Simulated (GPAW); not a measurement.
LaH3 in GPAW: convergence with smearing width (eV)

Input of the first run (smearing width (eV) 0.5); the others differ in this setting and in those tied to it:

The input run.py:

```python
from ase import Atoms
from ase.dft.bandgap import bandgap
from ase.io import write
from ase.units import GPa
from gpaw import GPAW, PW

atoms = Atoms(['La', 'H', 'H', 'H'],
              cell=[[0.0, 2.78647945, 2.78647945],
                    [2.78647945, 0.0, 2.78647945],
                    [2.78647945, 2.78647945, 0.0]],
              scaled_positions=[[0.0, 0.0, 0.0],
                                [0.25, 0.25, 0.25],
                                [0.75, 0.75, 0.75],
                                [0.5, 0.5, 0.5]],
              pbc=True)

calc = GPAW(mode=PW(800),
            xc='PBE',
            kpts={'size': (8, 8, 8), 'gamma': True},
            occupations={'name': 'methfessel-paxton', 'order': 0, 'width': 0.5},
            nbands=21,
            convergence={'density': 1e-05, 'energy': 1e-05},
            maxiter=100,
            txt='gpaw.txt')
atoms.calc = calc
energy = atoms.get_potential_energy()
forces = atoms.get_forces()
stress = atoms.get_stress()
calc.write('gs.gpw')
write('result.traj', atoms)
print(f'Energy: {energy:.6f} eV')
print('Forces (eV/A):')
print(forces.round(4))
print('Stress (GPa):', (stress / GPa).round(3))
print('Fermi level:', round(calc.get_fermi_level(), 4), 'eV')
print(f'Gap: {bandgap(calc)[0]:.4f} eV, direct: {bandgap(calc, direct=True)[0]:.4f} eV')
```

Potentials or basis: GPAW PAW data sets (gpaw-data 1.2.1), pw.

Launch:

```sh
$ OMP_NUM_THREADS=1 python run.py
```

The cell comes from a database or a generator and needn't be the stable form of this composition.

Hardware: 1 thread of Intel(R) Xeon(R) 6975P-C (Granite Rapids) (shared host).

```
smearing width (eV)  energy less the tightest run, at zero smearing (meV/atom)  SCF cycles  CPU time (s)  peak memory (GiB)
                0.5                                                       0.74          10            19               0.21
                0.3                                                       0.05          10            19               0.21
                0.2                                                      -0.09          10            19               0.21
               0.15                                                      -0.07          10            19               0.21
                0.1                                                      -0.05          10            19               0.21
               0.05                                                      -0.02          10            19               0.21
              0.025                                                      -0.01          10            19               0.21
               0.01                                                       0.00          10            19               0.21
```

Against the tightest run, the energy stays within 1 meV/atom from 0.5 on. Narrower smearing needs a denser k mesh, so at a fixed mesh the narrowest width isn't the most accurate. The tightest run that finished is the yardstick and may itself not be fully converged.

Caveat, for the tightest run too: one-centre terms of the f shell are cut off. Spin-orbit coupling is left out, which matters for the levels of La.
